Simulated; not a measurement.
The system is CdSe.

```xyz
2
Lattice="0.0000 3.0703 3.0703 3.0703 0.0000 3.0703 3.0703 3.0703 0.0000" Properties=species:S:1:pos:R:3 pbc="T T T"
Cd    0.0000    0.0000    0.0000
Se    1.5351    1.5351    1.5351
```

Measurements of this composition are mostly on another form, of space group No. 186.

Base run:

```yaml
Program: an electronic-structure code
Functional: RPBE
Potentials_or_basis: all-electron LAPW, scalar-relativistic
Cutoff: 266 eV (chosen from the basis error)
Basis_error_allowed: 0.001 eV/atom
k_mesh: 8 × 8 × 8
Occupations: fermi-dirac, width 0.05 eV
Spin: no spin polarisation
```

Its results: band gap on the k mesh 0.73 eV, direct; pressure 3.2 GPa.

Problem. After a change of settings the same cell gave: band gap on the k mesh 1.04 eV, direct; pressure -0.2 GPa. Which change was it?
A. functional from RPBE to revPBE
B. functional from RPBE to PBE
C. functional from RPBE to PBE; occupations from fermi-dirac, width 0.05 eV to gaussian, width 0.016 eV
D. functional from RPBE to r2SCAN

Solution. D.

r2SCAN gives the wider gap, since meta-GGAs in the generalised Kohn-Sham scheme recover part of the derivative discontinuity.

Wall time of the runs with 2 atoms in the input: PBE single point (3 runs), 15 s each; revPBE band structure, 19 s; PBE band structure, 21 s; RPBE band structure, 21 s; r2SCAN band structure, 27 s. They ran on one thread of Arm Neoverse V1 or Arm Neoverse V2. This isn't a like-for-like benchmark. The hosts were shared, so the times are rough. The program was a development build.
